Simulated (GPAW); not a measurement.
The system is Ba.

```
CELL_PARAMETERS angstrom
-2.50650 2.50650 2.50650
2.50650 -2.50650 2.50650
2.50650 2.50650 -2.50650
ATOMIC_POSITIONS crystal
Ba 0.00000 0.00000 0.00000
```

- Program: GPAW 26.7.0
- Task: relaxation of cell and atoms
- Functional: SCAN
- Potentials or basis: GPAW PAW data sets (gpaw-data 1.2.1)
- Cutoff: 600 eV
- Basis: pw
- k mesh: 7 × 7 × 7
- Occupations: fermi-dirac, width 0.05 eV
- Spin: no spin polarisation

At the start: pressure 0.3 GPa; volume 62.99 Å³/atom.

Q: Where does the relaxation end?

A: Over 3 steps the energy falls by 2.3 meV/atom and the volume is 65.12 Å³/atom (+3.4 %); space group Im-3m (No. 229, to 0.05 Å).

Step by step:
```
step  energy change (eV)  largest force (eV/Å)  pressure (GPa)  volume (Å³)
   1              0.0000                0.0000            0.27        62.99
   2             -0.0005                0.0000            0.24        63.28
   3             -0.0023                0.0000            0.00        65.12
```

Final structure:
```
CELL_PARAMETERS angstrom
-2.53440 2.53440 2.53440
2.53440 -2.53440 2.53440
2.53440 2.53440 -2.53440
ATOMIC_POSITIONS crystal
Ba 0.00000 0.00000 0.00000
```

Caveat: the real-space grid changes only in steps as the cell moves; the PAW data sets were made with another functional, which shifts forces and pressure a little.

Timing: the SCAN cell relaxation behind this took 1.7 min (wall time) on one thread of Arm Neoverse V1. The host was shared with other jobs, which can slow a run.
